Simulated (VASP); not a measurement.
Something may be wrong with this VASP 6.6.1 calculation of NdN.

File INCAR:

```
PREC = Accurate
ENCUT = 600
EDIFF = 1E-7
ISMEAR = -1
SIGMA = 0.05
LREAL = False
LASPH = True
NELM = 93
ALGO = Normal
ISIF = 3
LWAVE = False
LCHARG = False
ISPIN = 2
MAGMOM = 3 0
LORBIT = 11
LMAXMIX = 6
METAGGA = R2SCAN
LMIXTAU = True
IBRION = 3
NSW = 30
EDIFFG = -0.01
POTIM = 3.0
```

Contents of KPOINTS:

```
Automatic mesh
0
Gamma
  7 7 7
```

POSCAR

```
NdN
1.0
    0.0000000000      2.5660000000      2.5660000000
    2.5660000000      0.0000000000      2.5660000000
    2.5660000000      2.5660000000      0.0000000000
Nd N
1 1
Direct
    0.5000000000      0.5000000000      0.5000000000
    0.0000000000      0.0000000000      0.0000000000
```

Potentials or basis: VASP PAW PBE potentials, release 64 (Nd, N).

The run is started by

```console
$ cat potpaw_PBE.64/Nd/POTCAR potpaw_PBE.64/N/POTCAR > POTCAR
$ mpirun -np 1 vasp_std > vasp.out
```

OUTCAR:

```text
PREC = Accurate
   ENCUT = 600
   EDIFF = 1E-7
   ISMEAR = -1
   LREAL = False
   LASPH = True
   NELM = 93
   ISIF = 3
   ISPIN = 2
   LORBIT = 11
   METAGGA = R2SCAN
   IBRION = 3
   NSW = 30
   EDIFFG = -0.01
   POTIM = 3.0

 ion  position               nearest neighbor table
   1  0.500  0.500  0.500-   2 2.57   2 2.57   2 2.57   2 2.57   2 2.57   2 2.57
   2  0.000  0.000  0.000-   1 2.57   1 2.57   1 2.57   1 2.57   1 2.57   1 2.57

  LATTYP: Found a face centered cubic cell.
[... 204 lines left out ...]
  energy-cutoff  :      600.00
  volume of cell :       33.79
      direct lattice vectors                 reciprocal lattice vectors
     0.000000000  2.566000000  2.566000000    -0.194855807  0.194855807  0.194855807
     2.566000000  0.000000000  2.566000000     0.194855807 -0.194855807  0.194855807
     2.566000000  2.566000000  0.000000000     0.194855807  0.194855807 -0.194855807

 POSITION                                       TOTAL-FORCE (eV/Angst)
 -----------------------------------------------------------------------------------
      2.56600      2.56600      2.56600         0.000000     -0.000000     -0.000000
      0.00000      0.00000      0.00000         0.000000      0.000000      0.000000
 -----------------------------------------------------------------------------------
    total drift:                                0.000000     -0.000000      0.000000

  FREE ENERGIE OF THE ION-ELECTRON SYSTEM (eV)
  ---------------------------------------------------
  free  energy   TOTEN  =       -42.2249458771 eV

  energy  without entropy=      -42.1883004443  energy(sigma->0) =      -42.20662316

 total charge

# of ion       s       p       d       f       tot
--------------------------------------------------
    1        2.000   5.232   0.593   3.747  11.572
    2        1.256   1.795   0.000   0.000   3.051
--------------------------------------------------
tot          3.257   7.027   0.593   3.747  14.623

 magnetization (x)

# of ion       s       p       d       f       tot
--------------------------------------------------
    1       -0.016  -0.108   0.065   1.562   1.503
    2        0.005  -0.208   0.000   0.000  -0.203
--------------------------------------------------
tot         -0.011  -0.316   0.065   1.562   1.299
```

On the terminal:

```text
POSCAR found type information on POSCAR NdN
 POSCAR found :  2 types and       2 ions
 scaLAPACK will be used
[... 33 lines left out ...]

 soft stop encountered!  aborting job ...
 deleting file STOPCAR
```

Question: Diagnose the run.

Answer: The run was cut off at its time limit. The input holds a flaw that was put in on purpose: ionic step far too long (POTIM = 3; IBRION = 3).

Time and hardware: of two timed runs behind this (inputs of 2 atoms; 1 unconverged or failed), the shorter lasted 5.4 min of wall time and the longer 21 min, on one MPI rank of Intel Xeon Platinum 8259CL (Skylake/Cascade Lake). The hosts were shared, so the times are rough.
